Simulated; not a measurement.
Input and command of a calculation (plane waves; scalar-relativistic PAW potentials unless the input names others):

```yaml
crystal:
  lattice:
    - [-0.0593793925, 2.9095902335, 2.968969626]
    - [2.9095902335, -0.0593793925, 2.968969626]
    - [2.850210841, 2.850210841, 0.0]
  atoms:
    - { symbol: Ni, position: [0.5, 0.5, 0.5] }
    - { symbol: Ni, position: [0.2534796463, 0.2534796463, 0.2465203537] }
    - { symbol: Ni, position: [0.7465203537, 0.7465203537, 0.7534796463] }
    - { symbol: Sn, position: [0.0, 0.0, 0.0] }
basis:
  ecutwfc: 420
kpoints:
  mp_grid: { grid: [16, 16, 16] }
hamiltonian:
  xc: pbe
scf:
  occupations: { method: gaussian, width: 0.1 }
  max_iter: 50
output:
  forces: true
  eigenvalues: true
  stresss: true
```

```bash
dft run input.yaml --threads 1 --pin off --max-ram 2560MiB --backend cpu --events-out ev --progress --plain --runs-dir out
```

**Question.** What will the program do with this input?

**Answer.** The program refuses it, because of a misspelt key (the key output.stress typed as stresss). With the key spelt rightly it is accepted.

Abridged log:
```
Error: YAML parse error: error: line 23 column 3: unknown field `stresss`, expected one of write_density, write_potential, write_potential_components, volumetric_format, write_bands, fatbands, populations, hubbard, elf, band_densities, bader, dos, optics, efg, charged_corrections, wannier, polarization, topological_invariants, transmission, current_voltage, crpa, pair_interaction, rpa_energy, embedding, core_levels, xc_energy_on_converged_density, boltztrap, local_orbitals, orbitals, eigenstates, states_by_energy, atomic_orbital_hamiltonian, active_space, given_orbital_levels, support_matrices ...
  --> <input>:23:3
   |
21 |   forces: true
22 |   eigenvalues: true
23 |   stresss: true
   |   ^ unknown field `stresss`, expected one of write_density, write_potential, write_potential_components, volumetric_format, write_bands, fatbands, populations, hubbard, elf, band_densities, bader, dos, optics, efg, charged_corrections, wannier, polarization, topological_invariants, transmission, current_voltage, crpa, pair_interaction, rpa_energy, embedding, core_levels, xc_energy_on_converged_density, boltztrap, local_orbitals, orbitals, eigenstates, states_by_energy, atomic_orbital_hamiltonian, active_space, given_orbital_levels, support_matrices, forces, stress, cutoff_correction, eige ...
```